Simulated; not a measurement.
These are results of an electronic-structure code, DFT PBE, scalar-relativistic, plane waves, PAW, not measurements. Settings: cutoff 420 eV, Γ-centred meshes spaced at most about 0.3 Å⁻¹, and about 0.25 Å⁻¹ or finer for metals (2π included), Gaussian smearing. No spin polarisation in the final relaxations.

All energies are static (0 K, no zero-point motion).

Two relaxed structures of Cu₃Sn:

A. Space group P6/mmm (No. 191), hexagonal, a = 5.178 Å, c = 3.023 Å. Around Cu lie 2 Sn at 2.59 Å, 4 Cu at 2.59 Å and 2 Cu at 3.02 Å; Sn has 6 Cu at 2.59 Å and 2 Sn at 3.02 Å.

B. Space group Pmmn (No. 59), orthorhombic, a = 4.310 Å, b = 5.537 Å, c = 4.905 Å. Cu on a site of symmetry mm2 is surrounded by 6 Cu at 2.60–2.64 Å, 4 Sn at 2.78–2.79 Å and 2 Cu at 3.06 Å; Cu on a site of symmetry m is surrounded by 7 Cu at 2.60–2.81 Å, 4 Sn at 2.74–2.81 Å and 1 Cu at 3.06 Å; Sn has 12 Cu at 2.74–2.81 Å.

Question: Which would you expect to be lower, and how large is the difference?

Answer: B is lower, by 0.32 eV/atom. A has space group P6/mmm (No. 191), 17.5 Å³/atom and no gap on its mesh; B has Cu and Sn ordered on hcp sites, space group Pmmn (No. 59), 14.6 Å³/atom and no gap. Counting all near atoms (those within 1.25 times the shortest distance at each site; a plus sign parts nearer from farther groups), A has Cu 6+2, Sn 6+2 and B has Cu 12, Sn 12. The denser one is the lower, and pressure would at first widen the difference. Origin: A was invented; B is a cell as deposited in COD, relaxed.

Cells relaxed within their symmetry can be saddle points.

Of two of the runs behind this (PBE cell relaxation; inputs of 4 to 8 atoms), the shorter needed 58 s of wall time and the longer 4.3 min, on one thread of Intel Xeon 6975P-C (Granite Rapids). Launch command: `dft run input.yaml --threads 1 --pin off --max-ram 2560MiB --backend cpu --events-out ev --progress --plain --runs-dir out`. The hosts were shared, and the program was a development build.
